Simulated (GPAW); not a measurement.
# HoCd (Pm-3m) in GPAW: convergence with plane-wave cutoff (eV)

Aim: find how far plane-wave cutoff (eV) must go before the results for HoCd settle, at PBE. This setting moves, with any that are tied to it; all else stays.

All numbers are computed with GPAW 26.7.0; they aren't measurements. Logs are shortened: lines on timing, memory, paths and dates and some standing lists are left out, and cuts for length are marked. The log counts tension as positive stress, the text compression.

## 1. Starting point

Symmetry: Pm-3m, No. 221, cubic system. The conventional cell has a = 3.705 Å, b = 3.705 Å, c = 3.705 Å, α = 90.00°, β = 90.00°, γ = 90.00°. Ho (site symmetry m-3m) has 8 Cd at 3.21 Å as nearest neighbours. Cd (site symmetry m-3m) is surrounded by 8 Ho at 3.21 Å.

The cell comes from a database or a generator and needn't be the stable form of this composition.

## 2. With plane-wave cutoff (eV) 300

The input, run.py:

```python
from ase.dft.bandgap import bandgap
from ase.io import read, write
from ase.units import GPa
from gpaw import GPAW, PW

atoms = read('POSCAR')
atoms.set_initial_magnetic_moments([4.0, 0.0])

calc = GPAW(mode=PW(300),
            xc='PBE',
            kpts={'size': (6, 6, 6), 'gamma': True},
            occupations={'name': 'fermi-dirac', 'width': 0.05},
            nbands=31,
            convergence={'density': 1e-05, 'energy': 1e-05},
            maxiter=100,
            txt='gpaw.txt')
atoms.calc = calc
energy = atoms.get_potential_energy()
forces = atoms.get_forces()
stress = atoms.get_stress()
calc.write('gs.gpw')
write('result.traj', atoms)
print(f'Energy: {energy:.6f} eV')
print('Forces (eV/A):')
print(forces.round(4))
print('Stress (GPa):', (stress / GPa).round(3))
print('Moments:', calc.get_magnetic_moments().round(3))
print('Fermi level:', round(calc.get_fermi_level(), 4), 'eV')
print(f'Gap: {bandgap(calc)[0]:.4f} eV, direct: {bandgap(calc, direct=True)[0]:.4f} eV')
```

The input, POSCAR:

```
HoCd
1.0
    3.7049245500      0.0000000000      0.0000000000
    0.0000000000      3.7049245500      0.0000000000
    0.0000000000      0.0000000000      3.7049245500
Ho Cd
1 1
Direct
    0.5000000000      0.5000000000      0.5000000000
    0.0000000000      0.0000000000      0.0000000000
```

Potentials or basis: GPAW PAW data sets (gpaw-data 1.2.1), pw.

Started as:

```sh
$ OMP_NUM_THREADS=1 python run.py
```

gpaw.txt:

```text
__  _  _
 | _ |_)|_||  |
 |__||  | ||/\| - 26.7.0

Input parameters:
  mode=PW(ecut=300.0),
  convergence={'density': 1e-05, 'energy': 1e-05},
  kpts=MonkhorstPack(size=(6, 6, 6), gamma=True),
  maxiter=100,
  nbands=31,
  occupations=Occupations(name='fermi-dirac', width=0.05),
  xc=XC(name='PBE')

Diagonalizing LCAO Hamiltonian
Converting LCAO to pw mode
   .--------.
  /|        |
 * |        |
 | |   Ho   |
 | |        |
 | .--------.
 |/        /
 Cd-------*

Atoms  # Å, Bohr magnetons
|   | symbol |        x |        y |        z |    initial magnetic moments |
|---|--------|----------|----------|----------|-----------------------------|
| 0 |     Ho | 1.852462 | 1.852462 | 1.852462 | ( 0.0000,  0.0000,  4.0000) |
| 1 |     Cd | 0.000000 | 0.000000 | 0.000000 | ( 0.0000,  0.0000,  0.0000) |

Unit cell  # Å
| periodic |        x |        y |        z |  lengths |    angles |
|----------|----------|----------|----------|----------|-----------|
|      yes | 3.704925 | 0.000000 | 0.000000 | 3.704925 | 90.000000 |
|      yes | 0.000000 | 3.704925 | 0.000000 | 3.704925 | 90.000000 |
|      yes | 0.000000 | 0.000000 | 3.704925 | 3.704925 | 90.000000 |

Number of symmetries: 48
Symmetry operations  # r_c * U_cc + t_c -> r_c
|    | kind |            matrix            |
|----|------|------------------------------|
|  0 |  E   |  1, 0, 0,  0, 1, 0,  0, 0, 1 |
|  1 |  σ   |  1, 0, 0,  0, 1, 0,  0, 0,-1 |
|  2 |  σ   |  1, 0, 0,  0, 0, 1,  0, 1, 0 |
|  3 |  C4  |  1, 0, 0,  0, 0, 1,  0,-1, 0 |
|  4 |  C4  |  1, 0, 0,  0, 0,-1,  0, 1, 0 |
|  5 |  σ   |  1, 0, 0,  0, 0,-1,  0,-1, 0 |
|  6 |  σ   |  1, 0, 0,  0,-1, 0,  0, 0, 1 |
|  7 |  C2  |  1, 0, 0,  0,-1, 0,  0, 0,-1 |
|  8 |  σ   |  0, 1, 0,  1, 0, 0,  0, 0, 1 |
|  9 |  C2  |  0, 1, 0,  1, 0, 0,  0, 0,-1 |
| 10 |  C3  |  0, 1, 0,  0, 0, 1,  1, 0, 0 |
[... 185 lines left out ...]
|iter:  11| |   -4.615302 | -6.24 | -3.11 |  +3.5784|
|iter:  12| |   -4.615276 | -7.35 | -3.31 |  +3.5777|
|iter:  13| |   -4.615256c| -6.92 | -3.50 |  +3.5766|
|iter:  14| |   -4.615248c| -7.22 | -4.08 |  +3.5759|
|iter:  15| |   -4.615257c| -8.04c| -3.93 |  +3.5765|
|iter:  16| |   -4.615257c| -8.05c| -4.79 |  +3.5766|
|iter:  17| |   -4.615256c| -7.91c| -5.06c|  +3.5769|

Converged in 17 steps
Energy contributions relative to reference atoms: (reference = -495480.077849)

Energy contributions:
  Kinetic:         -26.092909
  Coulomb:          24.456181
  Zero:              1.396826
  External:          0.000000
  Xc:               -4.276659
  Entropy:          -0.197391
  Spinorbit:         0.000000
  ----------------------------
  Free energy:      -4.713952
  Extrapolated:     -4.615256

dipole moment: (-12.363931, -12.363931, -12.363931)  # |e|*Ang

Total magnetic moment: (0.000000, 0.000000, 3.576859)

Local magnetic moments
|        x |        y |         z |
|----------|----------|-----------|
| 0.000000 | 0.000000 |  3.476140 |  # Ho   0
| 0.000000 | 0.000000 | -0.000171 |  # Cd   1

Fermi level: 8.397
Eigenvalues  # (at kpt = [0.000, 0.000, 0.000])
| band index |      eig [eV] | occ [0-1] |      eig [eV] | occ [0-1] |
|------------|---------------|-----------|---------------|-----------|
|          0 |       -39.856 |     1.000 |       -38.332 |     1.000 |
|        ... |               |           |               |           |
|          9 |         1.343 |     1.000 |         1.453 |     1.000 |
|         10 |         5.685 |     1.000 |         8.358 |     0.686 |
|         11 |         5.689 |     1.000 |         8.358 |     0.686 |
|         12 |         5.689 |     1.000 |         8.358 |     0.685 |
|         13 |         5.689 |     1.000 |         8.361 |     0.673 |
|         14 |         5.767 |     1.000 |         8.361 |     0.673 |
|         15 |         5.767 |     1.000 |         8.361 |     0.673 |
|         16 |         5.768 |     1.000 |         8.455 |     0.241 |
|         17 |         8.970 |     0.000 |         9.214 |     0.000 |
|         18 |         8.970 |     0.000 |         9.214 |     0.000 |
|         19 |        13.165 |     0.000 |        13.361 |     0.000 |
|         20 |        13.165 |     0.000 |        13.361 |     0.000 |
|         21 |        13.165 |     0.000 |        13.361 |     0.000 |
|         22 |        13.245 |     0.000 |        13.700 |     0.000 |
|         23 |        13.245 |     0.000 |        13.700 |     0.000 |
|        ... |               |           |               |           |
|         30 |        21.611 |     0.000 |        21.792 |     0.000 |

No gap
No difference between direct/indirect transitions

Forces  # eV/Ang
|        x |        y |        z |
|----------|----------|----------|
|  0.00000 |  0.00000 |  0.00000 |  # Ho   0
| -0.00000 | -0.00000 | -0.00000 |  # Cd   1

Stress tensor  # eV/Ang^3
|         x |         y |         z |
|-----------|-----------|-----------|
| -0.004154 | -0.000000 |  0.000000 |
| -0.000000 | -0.004154 |  0.000000 |
|  0.000000 |  0.000000 | -0.004154 |

# Writing to gs.gpw (mode='')
```

stdout:

```text
Energy: -4.615256 eV
Forces (eV/A):
[[ 0.  0.  0.]
 [-0. -0. -0.]]
Stress (GPa): [-0.666 -0.666 -0.666  0.     0.    -0.   ]
Moments: [ 3.476 -0.   ]
Fermi level: 8.3971 eV
Gap: 0.0000 eV, direct: 0.0000 eV
```

Run time: 20 s. Hardware: 1 thread of Intel Xeon Platinum 8488C (Sapphire Rapids), shared host; peak memory 0.16 GiB.

What came out:

```yaml
Free_energy: -4.7140 eV
Pressure: 0.7 GPa
Band_gap_on_the_k_mesh: none (metal or under the smearing width)
Net_moment: 3.58 μB per cell
Site_moments: Ho +3.48; Cd -0.00 μB
```

## 3. With plane-wave cutoff (eV) 350

Edit run.py of step 2 so:

```diff
@@ -8,3 +8,3 @@
 
-calc = GPAW(mode=PW(300),
+calc = GPAW(mode=PW(350),
             xc='PBE',
```

POSCAR is that of step 2.

Potentials or basis: GPAW PAW data sets (gpaw-data 1.2.1), pw.

Started as:

```sh
$ OMP_NUM_THREADS=1 python run.py
```

It took 22 s on 1 thread of Intel Xeon Platinum 8488C (Sapphire Rapids), shared host; peak memory 0.17 GiB.

Results:

- Free energy: -4.9509 eV
- Pressure: -0.4 GPa
- Band gap on the k mesh: none (metal or under the smearing width)
- Net moment: 3.57 μB per cell
- Site moments: Ho +3.47; Cd -0.00 μB

## 4. With plane-wave cutoff (eV) 400

Edit run.py of step 3 so:

```diff
@@ -8,3 +8,3 @@
 
-calc = GPAW(mode=PW(350),
+calc = GPAW(mode=PW(400),
             xc='PBE',
```

POSCAR is that of step 3.

Started as:

```sh
$ OMP_NUM_THREADS=1 python run.py
```

Wall time 32 s (1 thread of Intel Xeon Platinum 8488C (Sapphire Rapids), shared host); peak memory 0.18 GiB.

What came out:

| Item | Value |
| --- | --- |
| Free energy | -5.1899 eV |
| Pressure | 0.1 GPa |
| Band gap on the k mesh | none (metal or under the smearing width) |
| Net moment | 3.57 μB per cell |
| Site moments | Ho +3.47; Cd +0.00 μB |

## 5. With plane-wave cutoff (eV) 500

Edit run.py of step 4 so:

```diff
@@ -8,3 +8,3 @@
 
-calc = GPAW(mode=PW(400),
+calc = GPAW(mode=PW(500),
             xc='PBE',
```

POSCAR is that of step 4.

Started as:

```sh
$ OMP_NUM_THREADS=1 python run.py
```

Wall time 31 s (1 thread of Intel Xeon Platinum 8488C (Sapphire Rapids), shared host); peak memory 0.19 GiB.

Results:

| Property | Result |
| --- | --- |
| Free energy | -5.3968 eV |
| Pressure | 2.8 GPa |
| Band gap on the k mesh | none (metal or under the smearing width) |
| Net moment | 3.56 μB per cell |
| Site moments | Ho +3.46; Cd +0.00 μB |

## 6. With plane-wave cutoff (eV) 600

Edit run.py of step 5 so:

```diff
@@ -8,3 +8,3 @@
 
-calc = GPAW(mode=PW(500),
+calc = GPAW(mode=PW(600),
             xc='PBE',
```

POSCAR is that of step 5.

Potentials or basis: GPAW PAW data sets (gpaw-data 1.2.1), pw.

Started as:

```sh
$ OMP_NUM_THREADS=1 python run.py
```

Wall time 49 s (1 thread of Intel Xeon Platinum 8488C (Sapphire Rapids), shared host); peak memory 0.21 GiB.

It converged, with:

```yaml
Free_energy: -5.4148 eV
Pressure: 3.3 GPa
Band_gap_on_the_k_mesh: none (metal or under the smearing width)
Net_moment: 3.56 μB per cell
Site_moments: Ho +3.46; Cd +0.00 μB
```

## 7. With plane-wave cutoff (eV) 700

Edit run.py of step 6 so:

```diff
@@ -8,3 +8,3 @@
 
-calc = GPAW(mode=PW(600),
+calc = GPAW(mode=PW(700),
             xc='PBE',
```

POSCAR is that of step 6.

Started as:

```sh
$ OMP_NUM_THREADS=1 python run.py
```

It took 56 s on 1 thread of Intel Xeon Platinum 8488C (Sapphire Rapids), shared host; peak memory 0.23 GiB.

Results (log left out):

| Property | Result |
| --- | --- |
| Free energy | -5.4303 eV |
| Pressure | 3.2 GPa |
| Band gap on the k mesh | none (metal or under the smearing width) |
| Net moment | 3.56 μB per cell |
| Site moments | Ho +3.46; Cd +0.00 μB |

## 8. With plane-wave cutoff (eV) 800

Edit run.py of step 7 so:

```diff
@@ -8,3 +8,3 @@
 
-calc = GPAW(mode=PW(700),
+calc = GPAW(mode=PW(800),
             xc='PBE',
```

POSCAR is that of step 7.

Started as:

```sh
$ OMP_NUM_THREADS=1 python run.py
```

It took 56 s on 1 thread of Intel Xeon Platinum 8488C (Sapphire Rapids), shared host; peak memory 0.25 GiB.

It converged, with:

```yaml
Free_energy: -5.4399 eV
Pressure: 3.4 GPa
Band_gap_on_the_k_mesh: none (metal or under the smearing width)
Net_moment: 3.56 μB per cell
Site_moments: Ho +3.46; Cd +0.00 μB
```

## 9. With plane-wave cutoff (eV) 1000

Edit run.py of step 8 so:

```diff
@@ -8,3 +8,3 @@
 
-calc = GPAW(mode=PW(800),
+calc = GPAW(mode=PW(1000),
             xc='PBE',
```

POSCAR is that of step 8.

Potentials or basis: GPAW PAW data sets (gpaw-data 1.2.1), pw.

Started as:

```sh
$ OMP_NUM_THREADS=1 python run.py
```

It took 89 s on 1 thread of Intel Xeon Platinum 8488C (Sapphire Rapids), shared host; peak memory 0.3 GiB.

The run converged. Its results:

```
Free energy            : -5.4430 eV
Pressure               : 3.4 GPa
Band gap on the k mesh : none (metal or under the smearing width)
Net moment             : 3.56 μB per cell
Site moments           : Ho +3.46; Cd +0.00 μB
```

## 10. With plane-wave cutoff (eV) 1200

Edit run.py of step 9 so:

```diff
@@ -8,3 +8,3 @@
 
-calc = GPAW(mode=PW(1000),
+calc = GPAW(mode=PW(1200),
             xc='PBE',
```

POSCAR is that of step 9.

Started as:

```sh
$ OMP_NUM_THREADS=1 python run.py
```

Run time: 1.7 min. Hardware: 1 thread of Intel Xeon Platinum 8488C (Sapphire Rapids), shared host; peak memory 0.34 GiB.

Results (log left out):

* Free energy: -5.4460 eV
* Pressure: 3.4 GPa
* Band gap on the k mesh: none (metal or under the smearing width)
* Net moment: 3.56 μB per cell
* Site moments: Ho +3.46; Cd +0.00 μB

## 11. Result

| plane-wave cutoff (eV) | energy less the tightest run, at zero smearing (meV/atom) | pressure (GPa) | largest site moment (μB) | SCF cycles | CPU time (s) | peak memory (GiB) |
| --- | --- | --- | --- | --- | --- | --- |
| 300 | 365.67 | 0.67 | 3.48 | 17 | 20 | 0.16 |
| 350 | 247.29 | -0.45 | 3.47 | 17 | 22 | 0.17 |
| 400 | 127.89 | 0.06 | 3.47 | 17 | 32 | 0.18 |
| 500 | 24.55 | 2.81 | 3.46 | 17 | 31 | 0.19 |
| 600 | 15.55 | 3.31 | 3.46 | 17 | 49 | 0.21 |
| 700 | 7.84 | 3.20 | 3.46 | 17 | 56 | 0.23 |
| 800 | 3.05 | 3.39 | 3.46 | 17 | 56 | 0.25 |
| 1000 | 1.49 | 3.38 | 3.46 | 17 | 89 | 0.3 |
| 1200 | 0.00 | 3.45 | 3.46 | 17 | 100 | 0.34 |

Against the tightest run, the pressure stays within 0.1 GPa from 800 on; the largest site moment stays within 0.02 μB from 300 on. Not settled before the last step: the energy (to 1 meV/atom). The tightest run that finished is the yardstick and may itself not be fully converged.

Caveats: one-centre terms of the f shell are cut off; the magnetic or orbital state may not be the lowest; spin-orbit coupling is left out, which moves the levels of the heavy elements; without U or exact exchange the f levels are misplaced, which can close gaps and shift moments and volumes.
